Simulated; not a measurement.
## Na$_{2}$Au (I4/mcm): electronic heat capacity and spin susceptibility from the density of states

Method: DFT PBE, scalar-relativistic, plane waves, PAW.

Plane waves to 420 eV, a k mesh through Γ of 8×8×8 on the computed 6-atom cell and Gaussian smearing (0.10 eV); no spin polarisation.

Relaxed cell: I4/mcm, a = 7.363 Å, b = 7.363 Å, c = 5.705 Å, α = 90.00°, β = 90.00°, γ = 90.00°, 6 atoms in the primitive cell. Whether it is the stable form of this composition wasn't checked.

The density of states at the Fermi level is 1.898 states/eV in the cell of 6 atoms (2 formula units; both spins, tetrahedra on a 12×12×12 mesh).

Task: What Sommerfeld coefficient and Pauli susceptibility does this give?

Result: Per formula unit N(E_F) = 0.949 states/eV. γ = (π²/3) k_B² N(E_F) N_A = 2.357 mJ/(mol K²) per state/eV, so γ = 2.2 mJ/(mol K²), a mole of formula units. χ_P = μ_B² N(E_F) N_A = 3.23×10⁻⁵ emu/mol per state/eV gives 3.1×10⁻⁵ emu/mol. This is the bare band result: a measured γ of the same phase is as a rule larger by a factor 1 + λ from phonons and spin fluctuations, the spin part of χ is larger by the Stoner factor, and a measured χ also holds orbital and core terms. N(E_F) at one energy is sensitive to the mesh where the density of states has sharp peaks.

Spin-orbit coupling is left out, which matters for the bands of heavy elements.

A run of the PBE single point behind this (6 atoms in its input) took 50 s of wall time on one thread of AMD EPYC 9R45 (Zen 5), with a peak memory of 1 GiB. The command was `dft run input.yaml --threads 1 --pin off --max-ram 2560MiB --backend cpu --events-out ev --progress --plain --runs-dir out`. The host was shared with other jobs. The program was a development build.
